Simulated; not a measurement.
Input for the program (plane-wave DFT, PAW):

```yaml
crystal:
  lattice:
    - [3.0073278106, 1.736281521, 2.4285233833]
    - [-3.0073278106, 1.736281521, 2.4285233833]
    - [0.0, -3.4725630419, 2.4285233833]
  atoms:
    - { symbol: Ni, position: [0.0, 0.25, 0.75] }
    - { symbol: Ni, position: [0.75, 0.0, 0.25] }
    - { symbol: Ni, position: [0.25, 0.75, 0.0] }
    - { symbol: Se, position: [0.26, 0.26, 0.26] }
    - { symbol: Se, position: [0.74, 0.74, 0.74] }
basis:
  ecutwfc: 420
kpoints:
  mp_grid: { grid: [12, 12, 12] }
hamiltonian:
  xc: pbesol
scf:
  occupations: { method: gaussian, width: 0.1 }
output:
  forces: true
  stress: true
  eigenvalues: true
  write_density: true
  write_potential: true
  elf: true
  volumetric_format: npy
relax:
  adjacent_minimum: "off"
  f_tol: 0.005
  max_steps: 80
  cell: { stress_tol: 0.05 }
```

Run as
```bash
dft run input.yaml --threads 1 --pin off --max-ram 2560MiB --backend cpu --events-out ev --progress --plain --runs-dir out
```

Method: DFT PBEsol, scalar-relativistic, plane waves, PAW.

Part of what the program printed, abridged:

```
Pseudopotentials: kind: paw
Pseudopotential: Ni, paw, valence charge 18, recommended cutoff 420 eV (normal)
Pseudopotential: Se, paw, valence charge 16, recommended cutoff 420 eV (normal)
Functional definition: PBEsol
Crystal: 5 atoms, lattice volume = 76.084 Å³
Basis set: ecut = 420 eV, 1485 PW (Γ), exchange–correlation on 60×60×60 points (8 copies of the dense FFT grid, shifted against one another)
Bands: 52, of which v1, the nominal top of the filled ones, is band 43 counted from 1 (42 counted from 0)
Symmetry: 6 space group operations
Space group: R32 (ITA 155), of the structure as read, at distance tolerance 4.2e-5 Å
k-points: 189 of 1728 (time reversal used)
Initial density: superposition of atomic densities (neutral atoms: chi_scale 0, normalization atom), corrected by the library's trained network
Initial wavefunctions: pseudopotential atomic-orbital guess
Functional: x = pbesol(κ = 0.804, μ = 0.12345679), c = pbesol(β = 0.046)
SCF iter   1: F=—  HF=-28264.802209 eV  |F-HF|=—  |Δ(HF+E_count)|=         —  Δρ=1.74e-2  dr2=1.22e-1  ethr=1.77e-3  ⟨swp⟩=5.6  Hψ=34649  notcnv=0  defer=67
SCF iter   2: F=—  HF=-28264.855572 eV  |F-HF|=—  |Δ(HF+E_count)|=   5.34e-2  Δρ=3.04e-2  dr2=3.82e-1  ethr=1.42e-4  ⟨swp⟩=2.6  Hψ=20849  notcnv=0  defer=504
SCF iter   3: F=—  HF=-28264.780049 eV  |F-HF|=—  |Δ(HF+E_count)|=   7.55e-2  Δρ=3.89e-3  dr2=6.90e-3  ethr=1.42e-4  ⟨swp⟩=2.0  Hψ=18554  notcnv=0  defer=504
SCF iter   4: F=—  HF=-28264.778968 eV  |F-HF|=—  |Δ(HF+E_count)|=   1.08e-3  Δρ=9.28e-4  dr2=3.69e-4  ethr=8.02e-6  ⟨swp⟩=1.3  Hψ=11817  notcnv=0  defer=498
SCF iter   5: F=—  HF=-28264.778894 eV  |F-HF|=—  |Δ(HF+E_count)|=   7.36e-5  Δρ=6.08e-5  dr2=2.06e-6  ethr=4.29e-7  ⟨swp⟩=2.9  Hψ=18133  notcnv=0  defer=498
SCF iter   6: F=—  HF=-28264.778892 eV  |F-HF|=—  |Δ(HF+E_count)|=   2.42e-6  Δρ=2.43e-5  dr2=2.89e-7  ethr=2.39e-9  ⟨swp⟩=2.0  Hψ=16216  notcnv=0  defer=498
SCF iter   7: F=-28264.778892 eV  HF=-28264.778892 eV  |F-HF|=4.18e-8  |Δ(HF+E_count)|=   4.59e-9  Δρ=1.04e-5  dr2=4.88e-8  ethr=1.16e-10  ⟨swp⟩=12.9  Hψ=73113  notcnv=0
SCF 1 converged in 7 iterations: F = -28264.778892 eV  dr2 = 4.88e-8
relax step   1: F+E_penalty+E_count = -28264.77889176 eV  Δ(F+E_penalty+E_count) = +0.000e0 eV  max|allowed force component| = 4.241e-1 eV/Å  Δτ_max = 0.0000 Å  P = -6.322 GPa  Ω = 76.084 Å³  (7 SCF iters, dr2 threshold 1.00e-7 eV, accepted)
Crystal: 5 atoms, lattice volume = 73.611 Å³
Basis set: ecut = 420 eV, 1405 PW (Γ), exchange–correlation on 60×60×60 points (8 copies of the dense FFT grid, shifted against one another)
Initial density: handed on by an earlier stage of this run
Initial wavefunctions: those handed on with the density
SCF iter   1: F=—  HF=-28264.861797 eV  |F-HF|=—  |Δ(HF+E_count)|=         —  Δρ=6.28e-3  dr2=4.79e-2  ethr=5.64e-5  ⟨swp⟩=1.5  Hψ=42387  notcnv=0
SCF iter   2: F=—  HF=-28264.860422 eV  |F-HF|=—  |Δ(HF+E_count)|=   1.38e-3  Δρ=6.17e-3  dr2=3.79e-2  ethr=5.57e-5  ⟨swp⟩=2.0  Hψ=15339  notcnv=0
SCF iter   3: F=—  HF=-28264.851665 eV  |F-HF|=—  |Δ(HF+E_count)|=   8.76e-3  Δρ=5.34e-4  dr2=1.43e-4  ethr=4.41e-5  ⟨swp⟩=2.0  Hψ=15102  notcnv=0  defer=2
SCF iter   4: F=—  HF=-28264.851658 eV  |F-HF|=—  |Δ(HF+E_count)|=   6.73e-6  Δρ=6.29e-4  dr2=1.63e-4  ethr=1.66e-7  ⟨swp⟩=2.0  Hψ=18008  notcnv=0  defer=2
SCF iter   5: F=—  HF=-28264.851638 eV  |F-HF|=—  |Δ(HF+E_count)|=   2.00e-5  Δρ=2.05e-4  dr2=2.21e-5  ethr=1.66e-7  ⟨swp⟩=2.0  Hψ=11921  notcnv=0  defer=2
SCF iter   6: F=—  HF=-28264.851635 eV  |F-HF|=—  |Δ(HF+E_count)|=   2.74e-6  Δρ=6.72e-5  dr2=2.38e-6  ethr=2.57e-8  ⟨swp⟩=2.0  Hψ=13333  notcnv=0  defer=2
SCF iter   7: F=-28264.851635 eV  HF=-28264.851635 eV  |F-HF|=1.04e-8  |Δ(HF+E_count)|=   2.94e-7  Δρ=6.31e-6  dr2=2.00e-8  ethr=5.81e-10  ⟨swp⟩=10.2  Hψ=91036  notcnv=0
SCF 2 converged in 7 iterations: F = -28264.851635 eV  dr2 = 2.00e-8
relax step   2: F+E_penalty+E_count = -28264.85163491 eV  Δ(F+E_penalty+E_count) = -7.274e-2 eV  max|allowed force component| = 2.439e-1 eV/Å  Δτ_max = 0.0091 Å  P = -2.443 GPa  Ω = 73.611 Å³  energy of the carried Pulay correction = +5.451e-4 eV  (7 SCF iters, dr2 threshold 5.00e-7 eV, accepted)
Crystal: 5 atoms, lattice volume = 72.257 Å³
Basis set: ecut = 420 eV, 1375 PW (Γ), exchange–correlation on 60×60×60 points (8 copies of the dense FFT grid, shifted against one another)
SCF iter   1: F=—  HF=-28264.868397 eV  |F-HF|=—  |Δ(HF+E_count)|=         —  Δρ=3.82e-3  dr2=1.58e-2  ethr=1.77e-5  ⟨swp⟩=1.9  Hψ=43207  notcnv=0
SCF iter   2: F=—  HF=-28264.868168 eV  |F-HF|=—  |Δ(HF+E_count)|=   2.29e-4  Δρ=3.54e-3  dr2=1.33e-2  ethr=1.77e-5  ⟨swp⟩=2.0  Hψ=15364  notcnv=0
SCF iter   3: F=—  HF=-28264.864796 eV  |F-HF|=—  |Δ(HF+E_count)|=   3.37e-3  Δρ=3.49e-4  dr2=6.92e-5  ethr=1.55e-5  ⟨swp⟩=2.0  Hψ=13680  notcnv=0
SCF iter   4: F=—  HF=-28264.864795 eV  |F-HF|=—  |Δ(HF+E_count)|=   1.29e-6  Δρ=2.99e-4  dr2=3.52e-5  ethr=8.05e-8  ⟨swp⟩=2.0  Hψ=17977  notcnv=0
SCF iter   5: F=—  HF=-28264.864790 eV  |F-HF|=—  |Δ(HF+E_count)|=   4.56e-6  Δρ=3.66e-5  dr2=1.30e-6  ethr=4.09e-8  ⟨swp⟩=2.0  Hψ=12840  notcnv=0
SCF iter   6: F=-28264.864790 eV  HF=-28264.864790 eV  |F-HF|=2.82e-7  |Δ(HF+E_count)|=   9.27e-8  Δρ=2.50e-5  dr2=3.59e-7  ethr=5.81e-10  ⟨swp⟩=11.0  Hψ=91896  notcnv=0
SCF 3 converged in 6 iterations: F = -28264.864790 eV  dr2 = 3.59e-7
relax step   3: F+E_penalty+E_count = -28264.86478964 eV  Δ(F+E_penalty+E_count) = -1.315e-2 eV  max|allowed force component| = 2.370e-3 eV/Å  Δτ_max = 0.0080 Å  P = +0.359 GPa  Ω = 72.257 Å³  energy of the carried Pulay correction = +8.511e-4 eV  (6 SCF iters, dr2 threshold 5.00e-7 eV, accepted)
Crystal: 5 atoms, lattice volume = 72.485 Å³
SCF iter   1: F=—  HF=-28264.865123 eV  |F-HF|=—  |Δ(HF+E_count)|=         —  Δρ=8.76e-4  dr2=8.62e-4  ethr=9.37e-7  ⟨swp⟩=2.0  Hψ=39714  notcnv=0
SCF iter   2: F=—  HF=-28264.865158 eV  |F-HF|=—  |Δ(HF+E_count)|=   3.55e-5  Δρ=8.05e-4  dr2=8.80e-4  ethr=9.37e-7  ⟨swp⟩=2.0  Hψ=15713  notcnv=0
SCF iter   3: F=—  HF=-28264.864913 eV  |F-HF|=—  |Δ(HF+E_count)|=   2.46e-4  Δρ=1.00e-4  dr2=7.54e-6  ethr=9.37e-7  ⟨swp⟩=2.0  Hψ=13418  notcnv=0
SCF iter   4: F=—  HF=-28264.864913 eV  |F-HF|=—  |Δ(HF+E_count)|=   6.51e-7  Δρ=2.22e-5  dr2=2.16e-7  ethr=4.02e-10  ⟨swp⟩=10.0  Hψ=83848  notcnv=0
SCF iter   5: F=-28264.864913 eV  HF=-28264.864913 eV  |F-HF|=5.58e-8  |Δ(HF+E_count)|=   5.15e-9  Δρ=1.02e-5  dr2=4.56e-8  ethr=2.51e-10  ⟨swp⟩=7.1  Hψ=69876  notcnv=0
SCF 4 converged in 5 iterations: F = -28264.864913 eV  dr2 = 4.56e-8
relax step   4: F+E_penalty+E_count = -28264.86491317 eV  Δ(F+E_penalty+E_count) = -1.235e-4 eV  max|allowed force component| = 1.071e-2 eV/Å  Δτ_max = 0.0049 Å  P = +0.022 GPa  Ω = 72.485 Å³  energy of the carried Pulay correction = +7.994e-4 eV  (5 SCF iters, dr2 threshold 3.46e-7 eV, accepted)
Crystal: 5 atoms, lattice volume = 72.466 Å³
SCF iter   1: F=—  HF=-28264.865020 eV  |F-HF|=—  |Δ(HF+E_count)|=         —  Δρ=3.40e-4  dr2=1.02e-4  ethr=1.12e-7  ⟨swp⟩=2.0  Hψ=39823  notcnv=0
SCF iter   2: F=—  HF=-28264.865033 eV  |F-HF|=—  |Δ(HF+E_count)|=   1.34e-5  Δρ=2.77e-4  dr2=1.33e-4  ethr=1.12e-7  ⟨swp⟩=2.0  Hψ=15740  notcnv=0
SCF iter   3: F=—  HF=-28264.864990 eV  |F-HF|=—  |Δ(HF+E_count)|=   4.30e-5  Δρ=5.72e-5  dr2=2.76e-6  ethr=1.12e-7  ⟨swp⟩=2.0  Hψ=13488  notcnv=0
SCF iter   4: F=—  HF=-28264.864983 eV  |F-HF|=—  |Δ(HF+E_count)|=   6.90e-6  Δρ=3.50e-5  dr2=4.86e-7  ethr=3.21e-9  ⟨swp⟩=2.0  Hψ=13446  notcnv=0
SCF iter   5: F=—  HF=-28264.864983 eV  |F-HF|=—  |Δ(HF+E_count)|=   8.03e-8  Δρ=7.86e-6  dr2=2.23e-8  ethr=5.65e-10  ⟨swp⟩=2.0  Hψ=14909  notcnv=0
SCF iter   6: F=-28264.864983 eV  HF=-28264.864983 eV  |F-HF|=1.05e-9  |Δ(HF+E_count)|=  7.49e-10  Δρ=1.78e-6  dr2=1.35e-9  ethr=2.26e-11  ⟨swp⟩=7.9  Hψ=60039  notcnv=0
SCF 5 converged in 6 iterations: F = -28264.864983 eV  dr2 = 1.35e-9
relax step   5: F+E_penalty+E_count = -28264.86498303 eV  Δ(F+E_penalty+E_count) = -6.986e-5 eV  max|allowed force component| = 2.715e-3 eV/Å  Δτ_max = 0.0025 Å  P = +0.002 GPa  Ω = 72.466 Å³  energy of the carried Pulay correction = +8.037e-4 eV  (6 SCF iters, dr2 threshold 1.94e-8 eV, accepted)
Initial wavefunctions: pseudopotential atomic-orbital guess (no wavefunctions were taken with the density)
SCF iter   1: F=—  HF=-28264.864076 eV  |F-HF|=—  |Δ(HF+E_count)|=         —  Δρ=5.92e-5  dr2=3.40e-7  ethr=1.44e-7  ⟨swp⟩=3.1  Hψ=60314  notcnv=0
SCF iter   2: F=—  HF=-28264.864071 eV  |F-HF|=—  |Δ(HF+E_count)|=   5.74e-6  Δρ=2.12e-4  dr2=1.98e-5  ethr=3.96e-10  ⟨swp⟩=3.0  Hψ=25513  notcnv=0
SCF iter   3: F=—  HF=-28264.864067 eV  |F-HF|=—  |Δ(HF+E_count)|=   3.21e-6  Δρ=6.28e-5  dr2=1.46e-6  ethr=3.96e-10  ⟨swp⟩=3.0  Hψ=20547  notcnv=0
SCF iter   4: F=—  HF=-28264.864067 eV  |F-HF|=—  |Δ(HF+E_count)|=   2.99e-7  Δρ=5.91e-6  dr2=1.99e-8  ethr=3.96e-10  ⟨swp⟩=2.0  Hψ=17976  notcnv=0
SCF iter   5: F=—  HF=-28264.864067 eV  |F-HF|=—  |Δ(HF+E_count)|=   5.32e-9  Δρ=1.42e-6  dr2=2.81e-9  ethr=2.32e-11  ⟨swp⟩=2.2  Hψ=14797  notcnv=0
SCF iter   6: F=—  HF=-28264.864067 eV  |F-HF|=—  |Δ(HF+E_count)|=  9.82e-10  Δρ=4.29e-7  dr2=7.05e-11  ethr=3.27e-12  ⟨swp⟩=2.0  Hψ=13464  notcnv=0
SCF iter   7: F=-28264.864067 eV  HF=-28264.864067 eV  |F-HF|=0.00e0  |Δ(HF+E_count)|=  7.28e-12  Δρ=6.87e-8  dr2=2.00e-12  ethr=1.00e-12  ⟨swp⟩=6.3  Hψ=50125  notcnv=0
SCF 6 converged in 7 iterations: F = -28264.864067 eV  dr2 = 2.00e-12
SCF converged after 7 iterations
Free energy (F): -28264.864067 eV
Harris-Foulkes:  -28264.864067 eV  (|F-HF|=0.00e0)
Internal energy: -28264.853711 eV  (E = F + TS)
E sigma→0 (E₀):  -28264.858889 eV
Entropy (-TS):   -0.010357 eV (-2.071 meV/atom)
Fermi energy:    14.605394 eV
--- Per-component energies (eV) ---
  E_band       = -1646.001620
  E_kinetic    = 1094.689612
  E_local      = -16548.197521  (includes V_loc(G=0)·N_el)
  E_nonlocal   = 743.404091
  E_hartree    = 7376.818460
  E_xc         = -461.139085
  E_vxc        = -525.807765  (∫ρ·V_xc dr)
  E_paw        = -8536.585276  (= ΣΔE_a)
  E_vpaw       = -1163.727325  (= ΣTr[D̂ρ^β])
  E_aug_tail   = 0.000414  (compensation charges beyond the density's cutoff)
  E_ewald      = -11936.453172
  E_core_change = 2.608767  (= ΣΔE_core)
  E_smearing   = -0.010357  (= −TS)
--- Forces (eV/Å), atoms counted from 1 ---
  atom   1  Ni     0.00137045    -0.00237368     0.00000000
  atom   2  Ni     0.00137045     0.00237368     0.00000000
  atom   3  Ni    -0.00274089     0.00000000     0.00000000
  atom   4  Se     0.00000000     0.00000000    -0.00165009
  atom   5  Se     0.00000000     0.00000000     0.00165009
--- Stress (GPa, compression-positive) ---
        0.019891       0.000000       0.000000
        0.000000       0.019891       0.000000
        0.000000       0.000000       0.003573
  P = ⅓ Tr σ = 0.0145 GPa (0.145 kbar)
--- Band table (eV; the first three rows and the last of 189) ---
  k-point 0: bands = ["-88.2942", "-88.2805", "-88.2805", "-48.9873", "-48.9873", "-48.9669", "-48.9201", "-48.9029", "-48.9029", "-48.6804", "-48.6804", "-48.6583", "-34.1865", "-34.1847", "-34.1818", "-34.1818", "-34.1813", "-34.1813", "-34.1710", "-34.1710", "-34.1702", "-34.1702", "-1.1088", "0.8653", "8.7874", "8.9192", "8.9192", "10.0492", "10.0492", "10.4350", "11.4194", "12.3610", "12.3610", "12.4902", "12.4902", "12.5244", "12.9494", "12.9494", "13.4448", "13.6367", "13.6367", "14.0126", "15.7442", "15.7442", "16.4031", "16.4470", "16.8157", "16.8157", "21.8237", "22.3041", "22.3041", "23.4268"]
  k-point 1: bands = ["-88.2940", "-88.2812", "-88.2798", "-48.9929", "-48.9812", "-48.9668", "-48.9206", "-48.9036", "-48.9025", "-48.6806", "-48.6800", "-48.6584", "-34.1864", "-34.1848", "-34.1818", "-34.1818", "-34.1813", "-34.1813", "-34.1710", "-34.1709", "-34.1702", "-34.1702", "-1.0720", "0.8423", "8.7595", "8.8857", "8.9597", "9.9332", "10.0934", "10.3940", "11.4334", "12.2625", "12.3478", "12.4621", "12.5162", "12.6182", "12.9196", "13.0199", "13.4420", "13.5769", "13.6477", "14.0542", "15.5545", "15.7921", "16.2083", "16.6258", "16.7519", "17.2834", "21.7694", "22.1119", "22.4970", "23.0613"]
  k-point 2: bands = ["-88.2936", "-88.2821", "-88.2793", "-48.9977", "-48.9752", "-48.9661", "-48.9223", "-48.9042", "-48.9023", "-48.6808", "-48.6794", "-48.6586", "-34.1864", "-34.1849", "-34.1818", "-34.1818", "-34.1814", "-34.1813", "-34.1710", "-34.1709", "-34.1703", "-34.1703", "-0.9636", "0.7710", "8.6077", "8.9356", "9.0237", "9.7057", "10.1028", "10.3135", "11.4682", "12.1413", "12.2953", "12.4678", "12.5902", "12.6924", "12.9541", "13.0903", "13.4348", "13.5111", "13.6189", "14.0825", "15.1369", "15.7932", "16.0700", "16.8248", "17.1302", "17.9770", "21.5771", "21.8706", "22.4382", "22.8089"]
  k-point 188: bands = ["-88.2851", "-88.2851", "-88.2848", "-49.0105", "-48.9629", "-48.9401", "-48.9401", "-48.9092", "-48.9092", "-48.6765", "-48.6765", "-48.6626", "-34.1863", "-34.1859", "-34.1816", "-34.1816", "-34.1813", "-34.1813", "-34.1710", "-34.1710", "-34.1707", "-34.1707", "0.4635", "0.4675", "8.2169", "8.4707", "8.4707", "8.9772", "8.9772", "9.2241", "11.7644", "11.7644", "12.0357", "12.5566", "12.5566", "12.6612", "12.8330", "12.8330", "13.2788", "13.2788", "13.4309", "13.8261", "13.8261", "14.0104", "14.1368", "21.8749", "21.8749", "21.8924", "23.0803", "23.0803", "23.2687", "25.7987"]
--- Relaxed structure (5 steps of the walk, 5 accepted, 1 SCFs on fresh bases) ---
  F+E_penalty+E_count = -28264.86406705 eV   max|allowed force component| = 2.741e-3 eV/Å   (the final SCF, on the basis selected at the relaxed cell)
  cell:  # Å, volume = 72.4657 Å³
    - [2.96814567, 1.71365970, 2.37449614]
    - [-2.96814567, 1.71365970, 2.37449614]
    - [0.0, -3.42731940, 2.37449614]
  atoms:
    - { symbol: Ni, position: [0.0, 0.24726341, 0.75273658] }
    - { symbol: Ni, position: [0.75273658, 0.0, 0.24726341] }
    - { symbol: Ni, position: [0.24726341, 0.75273658, 0.0] }
    - { symbol: Se, position: [0.26007796, 0.26007796, 0.26007796] }
    - { symbol: Se, position: [0.73992203, 0.73992203, 0.73992203] }
```

The relaxation met its thresholds.

It took 11 min on 1 thread of Arm Neoverse V1, with other jobs on the host, peak memory 0.75 GiB.